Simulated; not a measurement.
A plane-wave run on LaSF

Input file of the program:

```yaml
crystal:
  lattice:
    - [4.087522, 0.0, 0.0]
    - [0.0, 4.087522, 0.0]
    - [0.0, 0.0, 7.079829]
  atoms:
    - { symbol: La, position: [0.25, 0.25, 0.23005] }
    - { symbol: La, position: [0.75, 0.75, 0.76995] }
    - { symbol: S, position: [0.25, 0.25, 0.6504] }
    - { symbol: S, position: [0.75, 0.75, 0.3496] }
    - { symbol: F, position: [0.75, 0.25, 0.0] }
    - { symbol: F, position: [0.25, 0.75, 0.0] }
  symmetry: { tolerance: 0.0003 }
kpoints:
  mp_grid: { grid: [6, 6, 4], shift: [0, 0, 0] }
  band_path:
    path:
      - [0.0, 0.0, 0.0]
      - [0.0, 0.5, 0.0]
      - [0.5, 0.5, 0.0]
      - [0.0, 0.0, 0.0]
      - [0.0, 0.0, 0.5]
      - [0.0, 0.5, 0.5]
      - [0.5, 0.5, 0.5]
      - [0.0, 0.0, 0.5]
      - [0.0, 0.5, 0.0]
      - [0.0, 0.5, 0.5]
      - [0.5, 0.5, 0.0]
    npoints: 6
magnetization:
  spin_polarized: false
scf:
  occupations: { method: fermi_dirac }
  lower_state_search: "off"
  max_iter: 200
hamiltonian:
  pseudopotentials: { kind: paw }
  xc: r2scan
basis:
  ecutwfc: 500
  fft_grid_basis: typed
output:
  forces: true
  stress: true
  eigenvalues: true
  bader: true
  populations: true
  elf: true
  write_potential: true
  volumetric_format: npy
  dos:
    e_range: [-12, 8]
    de: 0.05
    projected: { site_lists: { F: [F], La: [La], S: [S] } }
checkpoint:
  read: saved_state
```

The run starts from an earlier solution of this cell. 

Parts of the output:

```
La: projections on atomic orbitals take those of the free atom [Kr 4d10] 4f0 5s2 5p6 5d1 6s2, of charge +0.00 (hamiltonian.pseudopotentials.projection_atoms); the dataset's partial waves leave at most 1.9e-5 of an orbital's norm unspanned inside its sphere
Pseudopotentials: kind: paw
Pseudopotential: La, paw, valence charge 11, recommended cutoff 500 eV (meta_gga), La.paw
Pseudopotential: S, paw, valence charge 6, recommended cutoff 500 eV (meta_gga), S.paw
Pseudopotential: F, paw, valence charge 7, recommended cutoff 500 eV (meta_gga), F.paw
Functional definition: r2SCAN
  exchange = r2scan_x(k0 = k0, k1 = k1, a1 = a1)
  correlation = r2scan_c
Crystal: 6 atoms, lattice volume = 118.289 Å³
Basis set: ecut = 500 eV, 3017 PW (Γ), exchange–correlation on 120×120×216 points (64 copies of the dense FFT grid, shifted against one another)
Bands: 30, of which v1, the nominal top of the filled ones, is band 24 counted from 1 (23 counted from 0)
Symmetry: 16 space group operations
Space group: P4/nmm (ITA 129), of the structure as read, at distance tolerance 1.5e-3 Å
k-points: 30 of 144
Initial density: read from a saved state, or passed on in memory by an earlier SCF of this step, an earlier step, the calling program or the single point that the run made first
Functional: x = r2scan, c = r2scan; τ floored in thin density (d = 2e-4 eV/Å³)
Free energy (F): -15975.4140 eV
Harris-Foulkes:  -15975.4140 eV  (|F-HF|=2.72e-8)
Internal energy: -15975.4139 eV  (E = F + TS)
E sigma→0 (E₀):  -15975.4140 eV
Entropy (-TS):    0.0000 eV (-0.001 meV/atom)
Fermi energy:    9.6009 eV
--- Per-component energies (eV) ---
  E_band       = -129.5887
  E_kinetic    = 1010.5943
  E_local      = -2173.7182  (includes V_loc(G=0)·N_el)
  E_nonlocal   = 390.5150
  E_hartree    = 810.7141
  E_xc         = -608.7020
  E_vxc        = -744.2374  (∫ρ·V_xc dr)
  E_paw        = -12500.9171  (= ΣΔE_a)
  E_vpaw       = -275.7843  (= ΣTr[D̂ρ^β])
  E_aug_tail   = 0.0020  (compensation charges beyond the density's cutoff)
  E_vtau       = 41.6111  (kinetic-family band-sum trace: ∫τ·v_τ [+ j·A + Jᵃ·Aᵃ] dr)
  E_ewald      = -2903.7568
  E_core_change = -0.1453  (= ΣΔE_core)
  E_smearing   =  0.0000  (= −TS)
--- Forces (eV/Å), atoms counted from 1 ---
  atom   1  La     0.0000     0.0000    -0.0223
  atom   2  La     0.0000     0.0000     0.0223
  atom   3  S      0.0000     0.0000     0.0532
  atom   4  S      0.0000     0.0000    -0.0532
  atom   5  F      0.0000     0.0000     0.0000
  atom   6  F      0.0000     0.0000     0.0000
--- Stress (GPa, compression-positive) ---
       -2.8296       0.0000       0.0000
        0.0000      -2.8296       0.0000
        0.0000       0.0000      -3.0680
  P = ⅓ Tr σ = -2.9090 GPa (-29.090 kbar)
--- Löwdin populations: 6 sites ---
  site symbol       q [e]
     0     La     10.0711
     1     La     10.0711
     2      S      6.4236
     3      S      6.4236
     4      F      7.4541
     5      F      7.4541
  spilling = 0.0021 (of n_electrons = 48.0000)
--- Bader charges: 6 sites ---
  site symbol  charge [e]  shift [e]
     0     La      2.1107     0.0000
     1     La      2.1107     0.0000
     2      S     -1.2761     0.0000
     3      S     -1.2761     0.0000
     4      F     -0.8346     0.0000
     5      F     -0.8346     0.0000
```

Origin: a database entry at a rescaled volume. Caveats: f levels without a U or exact exchange are poorly placed.

Run time: the run behind this (6 atoms in its input) needed 61 s of wall time on one thread (processor not recorded). The program was a development build.
